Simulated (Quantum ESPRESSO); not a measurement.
# WSeS in Quantum ESPRESSO: a series of runs

The runs below take WSeS through single point, equation of state, band structure, with LDA.

All numbers are computed with Quantum ESPRESSO 7.5; they aren't measurements. Logs are shortened: lines on timing, memory, paths and dates and some standing lists are left out, and cuts for length are marked.

## (1) The slab as given

The cell holds a slab with vacuum, 6 atoms: a = 3.248 Å, b = 3.248 Å, c = 22.773 Å, α = 90.00°, β = 90.00°, γ = 120.00°.

## (2) Single point, LDA, 32.59 Å³/atom

Contents of pw.in:

```
&CONTROL
  calculation = 'scf'
  prefix = 'pwscf'
  outdir = './tmp'
  pseudo_dir = './pseudo'
  tstress = .true.
  disk_io = 'nowf'
/
&SYSTEM
  ibrav = 0
  nat = 6
  ntyp = 3
  ecutwfc = 56
  ecutrho = 448
  nbnd = 36
  occupations = 'smearing'
  smearing = 'fd'
  degauss = 0.00367493
/
&ELECTRONS
  conv_thr = 1.2d-09
  electron_maxstep = 120
  mixing_beta = 0.5
/
ATOMIC_SPECIES
W    183.8400 w_lda_v1.2.uspp.F.UPF
Se    78.9710 se_lda_v1.uspp.F.UPF
S     32.0600 s_lda_v1.4.uspp.F.UPF
CELL_PARAMETERS angstrom
   3.1815297928    0.0000000000    0.0000000000
  -1.5907648965    2.7552856235    0.0000000000
   0.0000000000    0.0000000000   22.3084893120
ATOMIC_POSITIONS crystal
W      0.3333333333    0.6666666667    0.4513228000
W      0.0000000000    0.0000000000    0.1505471500
Se     0.0000000000    0.0000000000    0.3772039400
Se     0.0000000000    0.0000000000    0.5253813700
S      0.3333333333    0.6666666667    0.2181024600
S      0.3333333333    0.6666666667    0.0830462700
K_POINTS automatic
9 9 2 0 0 0
```

Potentials or basis: GBRV 1.5 LDA.

Run with:

```bash
$ OMP_NUM_THREADS=1 mpirun -n 2 pw.x -nk 2 -in pw.in > pw.out
```

pw.out:

```text
This program is part of the open-source Quantum ESPRESSO suite
     for quantum simulation of materials; please cite
         "P. Giannozzi et al., J. Phys.:Condens. Matter 21 395502 (2009);
         "P. Giannozzi et al., J. Phys.:Condens. Matter 29 465901 (2017);
         "P. Giannozzi et al., J. Chem. Phys. 152 154105 (2020);
     in publications or presentations arising from this work. More details at

     Message from routine setup:
     using ibrav=0 with symmetry is DISCOURAGED, use correct ibrav instead

     K-points division:     npool     =       2
     Subspace diagonalization in iterative solution of the eigenvalue problem:
     a serial algorithm will be used

     G-vector sticks info
     --------------------
     sticks:   dense  smooth     PW     G-vecs:    dense   smooth      PW
     Sum        1123     559    163               211467    74859   12271

     Using Slab Decomposition

     bravais-lattice index     =            0
     lattice parameter (alat)  =       6.0122  a.u.
     unit-cell volume          =    1319.6823 (a.u.)^3
     number of atoms/cell      =            6
     number of atomic types    =            3
     number of electrons       =        52.00
     number of Kohn-Sham states=           36
     kinetic-energy cutoff     =      56.0000  Ry
     charge density cutoff     =     448.0000  Ry
     scf convergence threshold =      1.2E-09
     mixing beta               =       0.5000
     number of iterations used =            8  plain     mixing
     Exchange-correlation=  SLA  PZ   NOGX NOGC
                           (   1   1   0   0   0   0   0)

     celldm(1)=   6.012220  celldm(2)=   0.000000  celldm(3)=   0.000000
     celldm(4)=   0.000000  celldm(5)=   0.000000  celldm(6)=   0.000000

     crystal axes: (cart. coord. in units of alat)
               a(1) = (   1.000000   0.000000   0.000000 )
               a(2) = (  -0.500000   0.866025   0.000000 )
               a(3) = (   0.000000   0.000000   7.011875 )

     reciprocal axes: (cart. coord. in units 2 pi/alat)
               b(1) = (  1.000000  0.577350 -0.000000 )
               b(2) = (  0.000000  1.154701  0.000000 )
               b(3) = (  0.000000 -0.000000  0.142615 )

     PseudoPot. # 1 for W  read from file:
     w_lda_v1.2.uspp.F.UPF
     Pseudo is Ultrasoft + core correction, Zval = 14.0
     Generated by new atomic code, or converted to UPF format
     Using radial grid of  923 points,  8 beta functions with:
                l(1) =   0
                l(2) =   0
                l(3) =   0
                l(4) =   1
                l(5) =   1
                l(6) =   2
                l(7) =   2
                l(8) =   3
     Q(r) pseudized with  6 coefficients,  rinner =    1.350   1.350   1.350
                                                       1.350   1.350   1.350
                                                       1.350

     PseudoPot. # 2 for Se read from file:
     se_lda_v1.uspp.F.UPF
     Pseudo is Ultrasoft + core correction, Zval =  6.0
     Generated by new atomic code, or converted to UPF format
     Using radial grid of  877 points,  6 beta functions with:
                l(1) =   0
                l(2) =   0
                l(3) =   1
                l(4) =   1
                l(5) =   2
                l(6) =   2
     Q(r) pseudized with  8 coefficients,  rinner =    1.300   1.300   1.300
                                                       1.300   1.300

     PseudoPot. # 3 for S  read from file:
     s_lda_v1.4.uspp.F.UPF
     Pseudo is Ultrasoft + core correction, Zval =  6.0
     Generated by new atomic code, or converted to UPF format
     Using radial grid of  907 points,  6 beta functions with:
                l(1) =   0
                l(2) =   0
                l(3) =   1
                l(4) =   1
                l(5) =   2
                l(6) =   2
     Q(r) pseudized with  8 coefficients,  rinner =    1.300   1.300   1.300
                                                       1.300   1.300

     atomic species   valence    mass     pseudopotential
     W                14.00   183.84000     W ( 1.00)
     Se                6.00    78.97100     Se( 1.00)
     S                 6.00    32.06000     S ( 1.00)

      6 Sym. Ops. (no inversion) found

   Cartesian axes

     site n.     atom                  positions (alat units)
         1        W      tau(   1) = (  -0.0000000   0.5773503   3.1646191  )
         2        W      tau(   2) = (   0.0000000   0.0000000   1.0556178  )
         3        Se     tau(   3) = (   0.0000000   0.0000000   2.6449069  )
         4        Se     tau(   4) = (   0.0000000   0.0000000   3.6839085  )
         5        S      tau(   5) = (  -0.0000000   0.5773503   1.5293072  )
         6        S      tau(   6) = (  -0.0000000   0.5773503   0.5823101  )

     number of k points=    24  Fermi-Dirac smearing, width (Ry)=  0.0037
                       cart. coord. in units 2pi/alat
        k(    1) = (   0.0000000   0.0000000   0.0000000), wk =   0.0123457
        k(    2) = (   0.0000000   0.0000000  -0.0713076), wk =   0.0123457
        k(    3) = (   0.0000000   0.1283001   0.0000000), wk =   0.0740741
        k(    4) = (   0.0000000   0.1283001  -0.0713076), wk =   0.0740741
        k(    5) = (   0.0000000   0.2566001   0.0000000), wk =   0.0740741
        k(    6) = (   0.0000000   0.2566001  -0.0713076), wk =   0.0740741
[... 16 lines left out ...]
        k(   23) = (   0.3333333   0.5773503   0.0000000), wk =   0.0246914
        k(   24) = (   0.3333333   0.5773503  -0.0713076), wk =   0.0246914

     Dense  grid:   211467 G-vectors     FFT dimensions: (  45,  45, 288)

     Smooth grid:    74859 G-vectors     FFT dimensions: (  30,  30, 216)

     Initial potential from superposition of free atoms

     starting charge      51.7993, renormalised to      52.0000

     negative rho (up, down):  1.206E-01 0.000E+00
     Starting wfcs are   42 randomized atomic wfcs

     Self-consistent Calculation

     iteration #  1     ecut=    56.00 Ry     beta= 0.50
     Davidson diagonalization with overlap
     ethr =  1.00E-02,  avg # of iterations =  4.2

     Threshold (ethr) on eigenvalues was too large:
     Diagonalizing with lowered threshold

     Davidson diagonalization with overlap
     ethr =  3.09E-04,  avg # of iterations =  4.5

     negative rho (up, down):  1.251E-01 0.000E+00

     total energy              =    -453.29614178 Ry
     estimated scf accuracy    <       0.19801148 Ry

     iteration #  2     ecut=    56.00 Ry     beta= 0.50
     Davidson diagonalization with overlap
     ethr =  3.81E-04,  avg # of iterations =  5.5

     negative rho (up, down):  1.263E-01 0.000E+00

     total energy              =    -453.27792447 Ry
     estimated scf accuracy    <       0.27027005 Ry

     iteration #  3     ecut=    56.00 Ry     beta= 0.50
     Davidson diagonalization with overlap
     ethr =  3.81E-04,  avg # of iterations =  3.0

     negative rho (up, down):  1.288E-01 0.000E+00

     total energy              =    -453.33577667 Ry
     estimated scf accuracy    <       0.08281851 Ry

     iteration #  4     ecut=    56.00 Ry     beta= 0.50
     Davidson diagonalization with overlap
     ethr =  1.59E-04,  avg # of iterations =  2.0

     negative rho (up, down):  1.295E-01 0.000E+00

     total energy              =    -453.34235045 Ry
     estimated scf accuracy    <       0.00805760 Ry

     iteration #  5     ecut=    56.00 Ry     beta= 0.50
     Davidson diagonalization with overlap
     ethr =  1.55E-05,  avg # of iterations =  5.9

     negative rho (up, down):  1.304E-01 0.000E+00

     total energy              =    -453.34314628 Ry
     estimated scf accuracy    <       0.00480627 Ry

     iteration #  6     ecut=    56.00 Ry     beta= 0.50
     Davidson diagonalization with overlap
     ethr =  9.24E-06,  avg # of iterations =  6.2
[... 33 lines left out ...]
     iteration # 10     ecut=    56.00 Ry     beta= 0.50
     Davidson diagonalization with overlap
     ethr =  3.57E-08,  avg # of iterations =  2.0

     negative rho (up, down):  1.305E-01 0.000E+00

     total energy              =    -453.34412702 Ry
     estimated scf accuracy    <       0.00000083 Ry

     iteration # 11     ecut=    56.00 Ry     beta= 0.50
     Davidson diagonalization with overlap
     ethr =  1.59E-09,  avg # of iterations =  5.0

     negative rho (up, down):  1.305E-01 0.000E+00

     total energy              =    -453.34412757 Ry
     estimated scf accuracy    <       0.00000014 Ry

     iteration # 12     ecut=    56.00 Ry     beta= 0.50
     Davidson diagonalization with overlap
     ethr =  2.61E-10,  avg # of iterations =  3.8

     negative rho (up, down):  1.305E-01 0.000E+00

     total energy              =    -453.34412761 Ry
     estimated scf accuracy    <          4.9E-09 Ry

     iteration # 13     ecut=    56.00 Ry     beta= 0.50
     Davidson diagonalization with overlap
     ethr =  9.40E-12,  avg # of iterations =  8.3

     negative rho (up, down):  1.305E-01 0.000E+00

     End of self-consistent calculation

          k = 0.0000 0.0000 0.0000 (  9287 PWs)   bands (ev):

   -70.4465 -69.6698 -34.7140 -34.5688 -34.5688 -34.0196 -33.7756 -33.7756
   -11.4727 -11.2243  -9.8025  -9.5359  -3.0302  -2.4952   0.2453   0.2453
     1.2134   1.5958   1.5958   1.7178   1.7178   2.0128   3.0102   3.0102
     3.4127   3.9383   6.3778   6.3778   6.7386   6.7386   7.4943   7.4943
     7.7284   7.7284   8.5404   8.8286

          k = 0.0000 0.0000-0.0713 (  9316 PWs)   bands (ev):

   -70.4465 -69.6698 -34.7140 -34.5688 -34.5688 -34.0196 -33.7756 -33.7756
   -11.4727 -11.2243  -9.8025  -9.5359  -3.0302  -2.4952   0.2453   0.2453
     1.2134   1.5958   1.5958   1.7178   1.7178   2.0127   3.0102   3.0102
     3.4127   3.9383   6.3778   6.3778   6.7386   6.7386   7.4943   7.4943
     7.7284   7.7284   8.5532   8.7952

          k = 0.0000 0.1283 0.0000 (  9327 PWs)   bands (ev):

   -70.4445 -69.6678 -34.7063 -34.6107 -34.5785 -34.0114 -33.8168 -33.7851
   -11.2642 -11.0096  -9.6983  -9.4725  -2.7965  -2.2326  -0.2291   0.4529
     0.6146   1.1486   1.2871   1.2928   1.9322   2.1843   2.6688   3.0141
     3.3828   3.7492   6.2446   6.3232   6.5410   6.7693   6.9177   7.1042
     7.4504   7.8374   9.0897   9.3416

          k = 0.0000 0.1283-0.0713 (  9312 PWs)   bands (ev):

   -70.4445 -69.6678 -34.7063 -34.6107 -34.5785 -34.0114 -33.8168 -33.7851
   -11.2642 -11.0096  -9.6983  -9.4725  -2.7965  -2.2326  -0.2291   0.4529
     0.6146   1.1486   1.2871   1.2928   1.9322   2.1843   2.6688   3.0141
     3.3828   3.7492   6.2446   6.3232   6.5410   6.7693   6.9176   7.1042
     7.4504   7.8374   9.0988   9.3106

          k = 0.0000 0.2566 0.0000 (  9328 PWs)   bands (ev):

   -70.4394 -69.6627 -34.7156 -34.6869 -34.6029 -33.9908 -33.9197 -33.8090
   -10.6981 -10.4149  -9.4137  -9.2995  -2.2921  -1.6036  -1.0749  -0.2742
    -0.0202   0.4351   0.6818   0.9949   1.9878   2.0530   2.4847   2.6039
     2.8818   3.1832   5.8677   6.1898   6.2531   6.5630   6.9556   7.1624
     7.5514   8.4505   9.7884  10.0439

          k = 0.0000 0.2566-0.0713 (  9328 PWs)   bands (ev):

   -70.4394 -69.6627 -34.7156 -34.6869 -34.6029 -33.9908 -33.9197 -33.8090
   -10.6981 -10.4149  -9.4137  -9.2995  -2.2921  -1.6036  -1.0749  -0.2742
    -0.0202   0.4351   0.6818   0.9949   1.9878   2.0530   2.4847   2.6039
     2.8818   3.1832   5.8678   6.1898   6.2529   6.5631   6.9556   7.1624
     7.5514   8.4505   9.7948  10.0260
[... 115 lines left out ...]
   -70.4281 -69.6513 -34.8666 -34.7328 -34.6438 -34.0674 -33.9449 -33.9367
    -9.1424  -8.8306  -8.6564  -8.5634  -2.4863  -2.2380  -1.9432  -1.5372
    -0.8511  -0.1397   0.0126   0.0557   0.5421   0.7143   1.5399   1.9050
     2.9822   3.7646   5.6835   6.4511   6.9887   7.1338   7.3835   7.6427
     8.7287   9.2911   9.8617  10.0763

          k = 0.2222 0.5132-0.0713 (  9364 PWs)   bands (ev):

   -70.4280 -69.6513 -34.8666 -34.7328 -34.6438 -34.0674 -33.9449 -33.9367
    -9.1424  -8.8306  -8.6564  -8.5634  -2.4863  -2.2380  -1.9432  -1.5372
    -0.8511  -0.1397   0.0126   0.0557   0.5421   0.7143   1.5399   1.9050
     2.9822   3.7646   5.6835   6.4511   6.9887   7.1338   7.3835   7.6427
     8.7287   9.2910   9.8617  10.0764

          k = 0.3333 0.5774 0.0000 (  9411 PWs)   bands (ev):

   -70.4270 -69.6503 -34.8328 -34.7921 -34.6399 -34.0327 -33.9965 -33.9408
    -8.9794  -8.7642  -8.4625  -8.4612  -2.5235  -2.0254  -1.7700  -1.5147
    -1.1535  -0.5847  -0.4825   0.1954   0.3804   0.5968   1.3111   1.6660
     3.3880   4.1047   5.0368   6.0652   6.7754   7.1853   7.6914   8.0234
     9.1267   9.6691  10.1551  10.4869

          k = 0.3333 0.5774-0.0713 (  9384 PWs)   bands (ev):

   -70.4270 -69.6503 -34.8328 -34.7921 -34.6399 -34.0327 -33.9965 -33.9408
    -8.9794  -8.7642  -8.4624  -8.4612  -2.5235  -2.0254  -1.7700  -1.5147
    -1.1535  -0.5847  -0.4825   0.1954   0.3804   0.5968   1.3111   1.6660
     3.3880   4.1047   5.0368   6.0652   6.7754   7.1853   7.6914   8.0234
     9.1267   9.6691  10.1551  10.4871

     the Fermi energy is     4.5714 ev

!    total energy              =    -453.34412762 Ry
     estimated scf accuracy    <          6.6E-10 Ry
     smearing contrib. (-TS)   =      -0.00000034 Ry
     internal energy E=F+TS    =    -453.34412727 Ry

     The total energy is F=E-TS. E is the sum of the following terms:
     one-electron contribution =   -1715.96690338 Ry
     hartree contribution      =     866.29423483 Ry
     xc contribution           =    -157.96090382 Ry
     ewald contribution        =     554.28944510 Ry

     convergence has been achieved in  13 iterations

     Computing stress (Cartesian axis) and pressure

     negative rho (up, down):  1.305E-01 0.000E+00
          total   stress  (Ry/bohr**3)                   (kbar)     P=       24.90
   0.00012295   0.00000000   0.00000000           18.09        0.00        0.00
   0.00000000   0.00012295   0.00000000            0.00       18.09        0.00
   0.00000000   0.00000000   0.00026187            0.00        0.00       38.52

=------------------------------------------------------------------------------=
   JOB DONE.
=------------------------------------------------------------------------------=
```

It took 2.2 min on 2 MPI ranks of Intel Xeon 6975P-C (Granite Rapids), shared host; peak memory 1.7 GiB.

Results:

```yaml
Free_energy: -6168.0611 eV
Band_gap_on_the_k_mesh: 0.93 eV, direct
```

Caveat: spin-orbit coupling is left out, which moves the levels of the heavy elements.

## (3) Single point, LDA, 33.29 Å³/atom

pw.in: that of step 2 with these lines changed.

```diff
@@ -29,5 +29,5 @@
 CELL_PARAMETERS angstrom
-   3.1815297928    0.0000000000    0.0000000000
-  -1.5907648965    2.7552856235    0.0000000000
-   0.0000000000    0.0000000000   22.3084893120
+   3.2039356704    0.0000000000    0.0000000000
+  -1.6019678352    2.7746896827    0.0000000000
+   0.0000000000    0.0000000000   22.4655965256
 ATOMIC_POSITIONS crystal
```

Potentials or basis: GBRV 1.5 LDA.

Run with:

```bash
$ OMP_NUM_THREADS=1 mpirun -n 2 pw.x -nk 2 -in pw.in > pw.out
```

Wall time 2.1 min (2 MPI ranks of Intel Xeon 6975P-C (Granite Rapids), shared host); peak memory 1.8 GiB.

It converged, with:

- Free energy: -6168.0995 eV
- Band gap on the k mesh: 0.89 eV, direct

Caveat: spin-orbit coupling is left out, which moves the levels of the heavy elements.

## (4) Single point, LDA, 33.98 Å³/atom

pw.in: that of step 3 with these lines changed.

```diff
@@ -29,5 +29,5 @@
 CELL_PARAMETERS angstrom
-   3.2039356704    0.0000000000    0.0000000000
-  -1.6019678352    2.7746896827    0.0000000000
-   0.0000000000    0.0000000000   22.4655965256
+   3.2260324767    0.0000000000    0.0000000000
+  -1.6130162384    2.7938260783    0.0000000000
+   0.0000000000    0.0000000000   22.6205365702
 ATOMIC_POSITIONS crystal
```

Run with:

```bash
$ OMP_NUM_THREADS=1 mpirun -n 2 pw.x -nk 2 -in pw.in > pw.out
```

Wall time 1.9 min (2 MPI ranks of Intel Xeon 6975P-C (Granite Rapids), shared host); peak memory 1.8 GiB.

The run converged. Its results:

- Free energy: -6168.0882 eV
- Band gap on the k mesh: 0.84 eV, direct

Caveat: spin-orbit coupling is left out, which moves the levels of the heavy elements.

## (5) Single point, LDA, 34.67 Å³/atom

pw.in: that of step 4 with these lines changed.

```diff
@@ -29,5 +29,5 @@
 CELL_PARAMETERS angstrom
-   3.2260324767    0.0000000000    0.0000000000
-  -1.6130162384    2.7938260783    0.0000000000
-   0.0000000000    0.0000000000   22.6205365702
+   3.2478306547    0.0000000000    0.0000000000
+  -1.6239153274    2.8127038542    0.0000000000
+   0.0000000000    0.0000000000   22.7733826700
 ATOMIC_POSITIONS crystal
```

Run with:

```bash
$ OMP_NUM_THREADS=1 mpirun -n 2 pw.x -nk 2 -in pw.in > pw.out
```

Run time: 2.2 min. Hardware: 2 MPI ranks of Intel Xeon 6975P-C (Granite Rapids), shared host; peak memory 1.8 GiB.

It converged, with:

* Free energy: -6168.0324 eV
* Band gap on the k mesh: 0.80 eV, direct

Caveat: spin-orbit coupling is left out, which moves the levels of the heavy elements.

## (6) Single point, LDA, 35.37 Å³/atom

pw.in: that of step 5 with these lines changed.

```diff
@@ -29,5 +29,5 @@
 CELL_PARAMETERS angstrom
-   3.2478306547    0.0000000000    0.0000000000
-  -1.6239153274    2.8127038542    0.0000000000
-   0.0000000000    0.0000000000   22.7733826700
+   3.2693400938    0.0000000000    0.0000000000
+  -1.6346700470    2.8313315749    0.0000000000
+   0.0000000000    0.0000000000   22.9242041691
 ATOMIC_POSITIONS crystal
```

Potentials or basis: GBRV 1.5 LDA.

Run with:

```bash
$ OMP_NUM_THREADS=1 mpirun -n 2 pw.x -nk 2 -in pw.in > pw.out
```

Wall time 2.1 min (2 MPI ranks of Intel Xeon 6975P-C (Granite Rapids), shared host); peak memory 1.9 GiB.

The run converged. Its results:

```
Free energy            : -6167.9369 eV
Band gap on the k mesh : 0.76 eV, direct
```

Caveat: spin-orbit coupling is left out, which moves the levels of the heavy elements.

## (7) Single point, LDA, 36.06 Å³/atom

pw.in: that of step 6 with these lines changed.

```diff
@@ -29,5 +29,5 @@
 CELL_PARAMETERS angstrom
-   3.2693400938    0.0000000000    0.0000000000
-  -1.6346700470    2.8313315749    0.0000000000
-   0.0000000000    0.0000000000   22.9242041691
+   3.2905701698    0.0000000000    0.0000000000
+  -1.6452850850    2.8497173600    0.0000000000
+   0.0000000000    0.0000000000   23.0730668089
 ATOMIC_POSITIONS crystal
```

Run with:

```bash
$ OMP_NUM_THREADS=1 mpirun -n 2 pw.x -nk 2 -in pw.in > pw.out
```

Run time: 2.4 min. Hardware: 2 MPI ranks of Intel Xeon 6975P-C (Granite Rapids), shared host; peak memory 1.9 GiB.

The run converged. Its results:

| Quantity | Value |
| --- | --- |
| Free energy | -6167.8060 eV |
| Band gap on the k mesh | 0.72 eV, direct |

Caveat: spin-orbit coupling is left out, which moves the levels of the heavy elements.

## (8) Single point, LDA, 36.75 Å³/atom

pw.in: that of step 7 with these lines changed.

```diff
@@ -29,5 +29,5 @@
 CELL_PARAMETERS angstrom
-   3.2905701698    0.0000000000    0.0000000000
-  -1.6452850850    2.8497173600    0.0000000000
-   0.0000000000    0.0000000000   23.0730668089
+   3.3115297806    0.0000000000    0.0000000000
+  -1.6557648903    2.8678689154    0.0000000000
+   0.0000000000    0.0000000000   23.2200329803
 ATOMIC_POSITIONS crystal
```

Run with:

```bash
$ OMP_NUM_THREADS=1 mpirun -n 2 pw.x -nk 2 -in pw.in > pw.out
```

Run time: 2.7 min. Hardware: 2 MPI ranks of Intel Xeon 6975P-C (Granite Rapids), shared host; peak memory 1.9 GiB.

The run converged. Its results:

```
Free energy            : -6167.6434 eV
Band gap on the k mesh : 0.68 eV, direct
```

Caveat: spin-orbit coupling is left out, which moves the levels of the heavy elements.

## (9) Equation of state, LDA

Potentials or basis: GBRV 1.5 LDA.

No new run: the results of the series are fitted here.

What came out:

```
Equilibrium volume                        : 33.46 Å³/atom
Bulk modulus at fixed shape and positions : 90 GPa
Pressure derivative of the bulk modulus   : 4.5
```

Energy against volume, from the lowest point:
```
volume (Å³/atom)  energy (meV/atom)
          32.593               6.41
          33.286               0.00
          33.980               1.89
          34.673              11.18
          35.367              27.10
          36.060              48.92
          36.754              76.03
```

Caveat: the cell was scaled at fixed shape and fractional positions, which overstates the stiffness of a crystal with free parameters, most of all of layers and chains.

(Part 1 of 2 ends here.)
